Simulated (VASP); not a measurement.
# Ba2LuCu3O6 under changes of volume

One of the cells (14.258 Å³/atom); the others are scaled copies at fixed shape and fractional positions:

```
Lu Ba Cu O
1.0
     3.81413    0.00000    0.00000
     0.00000    3.81413    0.00000
     0.00000    0.00000   11.76153
Lu Ba Cu O
1 2 3 6
Direct
  0.50000 0.50000 0.50000
  0.50000 0.50000 0.80430
  0.50000 0.50000 0.19570
  0.00000 0.00000 0.00000
  0.00000 0.00000 0.63640
  0.00000 0.00000 0.36360
  0.50000 0.00000 0.61840
  0.00000 0.50000 0.61840
  0.50000 0.00000 0.38160
  0.00000 0.50000 0.38160
  0.00000 0.00000 0.84790
  0.00000 0.00000 0.15210
```

* Program: VASP 6.6.1
* Functional: PBE
* Potentials or basis: VASP PAW PBE potentials, release 64 (Lu, Ba_sv, Cu, O)
* Cutoff: 520 eV
* k mesh: 7 × 7 × 3
* Occupations: fermi-dirac, width 0.05 eV
* Spin: no spin polarisation

```tsv
volume (Å³/atom)	energy over the lowest point (meV/atom)	pressure (GPa)	largest force (eV/Å)
13.676	?	?	?
13.967	31.49	9.8	0.445
14.258	16.23	6.8	0.257
14.840	0.99	1.5	0.141
15.131	0.00	-0.7	0.227
```

**Question.** What does the run at 13.676 Å³/atom give?

**Answer.** Energy over the lowest point 52.65 meV/atom; pressure 13.3 GPa; largest force 0.647 eV/Å.

Worked out: A Birch-Murnaghan fit of order 2 (a polynomial in V^(-2/3)) to the other rows has its minimum at 15.05 Å³/atom with B0 = V·E''(V) = 114 GPa at fixed shape and positions, which overstates the stiffness. It gives 52.49 meV/atom at 13.676 Å³/atom, against the run's 52.65, and -dE/dV = 13.3 GPa, against 13.3.

Energies are extrapolated to zero smearing.

Caveats: the run has no spin polarisation.

Timing: 5 timed runs behind this (PBE equation of state; inputs of 12 atoms) took 7.4 to 9.4 min of wall time each (median 8.3 min), on one MPI rank of Intel Xeon Platinum 8259CL (Skylake/Cascade Lake). Launch command: `mpirun -np 1 vasp_std > vasp.out`. The hosts were shared with other jobs, which can slow a run.
